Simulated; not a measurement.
Stationary points along a deformation path in HCl

Method: DFT PBEsol, scalar-relativistic, plane waves, PAW. The runs took a 420 eV cutoff, a Γ-centred 8×8×8 mesh and Gaussian smearing (0.05 eV). No spin polarisation. Energies are free energies at this smearing, counted from the undisturbed cell; pressure is positive in compression.

Reference structure (as given, not relaxed at this level; it stands at 0.4 GPa, and it needn't be the usual structure):

```yaml
crystal:
  lattice:
    - [-2.12537, 2.87418, 2.17190]
    - [2.12537, -2.87418, 2.17190]
    - [2.12537, 2.87418, -2.17190]
  atoms:
    - { symbol: H, position: [0.68652, 0.68652, 0.00000] }
    - { symbol: Cl, position: [0.98148, 0.98148, 0.00000] }
```

The cell holds molecules and no dispersion correction was added, so their binding is poorly described.

At fixed volume and fractional coordinates, lengths along (0.000, 0.000, 1.000) are scaled against those across it; ρ is that ratio over its starting value. V = 26.535 Å³/atom. Δσ is the stress along the axis less the mean stress across it (compression positive).

| ρ | ΔE (meV/atom) | Δσ (GPa) | space group |
| --- | --- | --- | --- |
| 0.800 | 391.0 | 32.72 | Imm2 |
| 0.850 | 206.6 | 22.61 | Imm2 |
| 0.920 | 59.4 | 11.43 | Imm2 |
| 0.960 | 18.1 | 6.27 | Imm2 |
| 1.000 | 0.0 | 1.83 | Imm2 |
| 1.050 | 3.0 | -2.85 | Imm2 |
| 1.100 | 27.9 | -6.72 | Imm2 |
| 1.200 | 122.0 | -12.58 | Imm2 |
| 1.300 | 251.6 | -16.55 | Imm2 |

Q: How does the stress give the slope of the energy, and where is the energy stationary?

A: Along the path d ln(length) is 2/3 d ln ρ on the axis and −1/3 d ln ρ across it, so dE/d ln ρ = −(2/3) V Δσ: the energy falls with ρ where Δσ is positive. Δσ vanishes or changes sign between ρ = 1.000 and 1.050, a minimum (near 1.02 by linear interpolation). Pairs of stationary points between two samples would go unseen, and could change a minimum read from distant neighbours into a maximum.

Q: Integrate that slope from ρ = 1 to 0.850 by the trapezoid rule.

A: With V/N in Å³ and 1 eV/Å³ = 160.2 GPa the slopes at ρ = 1.000, 0.960, 0.920, 0.850 are -202, -692, -1262, -2497 meV/atom per unit of ln ρ. The steps add 18.2 + 41.6 + 148.7 = 208.5 meV/atom, against 206.6 from the energies; the trapezoid rule misses the curvature of the slope within each step.

Forces appear on the atoms along this scan, and letting them relax would lower the energy and soften the response.

Cost: 9 runs of about 1 core-minutes in all, on Arm Neoverse N1 (shared hosts).